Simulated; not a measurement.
**Relaxation of CsI**

Level of theory: DFT PBEsol, scalar-relativistic, plane waves, PAW. Settings: 420 eV cutoff, 4×4×4 k-mesh, Gaussian smearing of 0.02 eV, no spin polarisation.

What was changed: uniaxial strain along c, with a, b and atoms relaxed: +2.0 %.

Command:

```bash
dft run input.yaml --threads 1 --pin off --max-ram 1331MiB --backend cpu --events-out ev --progress --plain --runs-dir out
```

Input:

```yaml
crystal:
  lattice:
    - [3.7997011155, 3.7997011155, 0.0]
    - [-3.7997011155, 3.7997011155, 0.0]
    - [0.0, 0.0, 7.7903419855]
  atoms:
    - { symbol: Cs, position: [0.0, 0.0, 0.0] }
    - { symbol: Cs, position: [0.5, 0.5, 0.5] }
    - { symbol: I, position: [0.5, 0.5, 0.0] }
    - { symbol: I, position: [0.0, 0.0, 0.5] }
basis:
  ecutwfc: 420
kpoints:
  mp_grid: { grid: [4, 4, 4] }
hamiltonian:
  xc: pbesol
scf:
  occupations: { method: gaussian, width: 0.02 }
output:
  forces: true
  stress: true
  eigenvalues: true
relax:
  adjacent_minimum: "off"
  f_tol: 0.008
  max_steps: 40
  cell: { stress_tol: 0.015, fix: [c, angles] }
```

F is the free energy. Steps run on the plane waves of an earlier cell, but the last one, and at times one on the way, on a freshly chosen basis, so a repeated geometry can differ a little in energy. The held parts of the cell keep their stress, so P needn't end at zero.

Steps:

| step | F − F(1) (eV) | largest force component (eV/Å) | V (Å³/atom) | P (GPa) |
| --- | --- | --- | --- | --- |
| 1 | 0.0000 | 0.000 | 56.237 | -0.07 |
| 2 | -0.0002 | 0.000 | 56.375 | -0.09 |
| 3 | -0.0004 | 0.000 | 56.613 | -0.14 |
| 4 | -0.0005 | 0.000 | 56.613 | -0.14 |

Relaxed structure:

```yaml
crystal:
  lattice:
    - [3.81237, 3.81237, 0.00000]
    - [-3.81237, 3.81237, 0.00000]
    - [0.00000, 0.00000, 7.79034]
  atoms:
    - { symbol: Cs, position: [0.00000, 0.00000, 0.00000] }
    - { symbol: Cs, position: [0.50000, 0.50000, 0.50000] }
    - { symbol: I, position: [0.50000, 0.50000, 0.00000] }
    - { symbol: I, position: [0.00000, 0.00000, 0.50000] }
```

It takes space group I4/mmm (No. 139, tetragonal). Conventional cell: a = 5.392 Å, b = 5.392 Å, c = 7.790 Å, α = 90.00°, β = 90.00°, γ = 90.00°. Around Cs (site symmetry 4/mmm) lie 6 I at 3.81 to 3.90 Å. I (site symmetry 4/mmm) is surrounded by 6 Cs at 3.81 to 3.90 Å.

The run converged. The run took of the order of 40 core-seconds.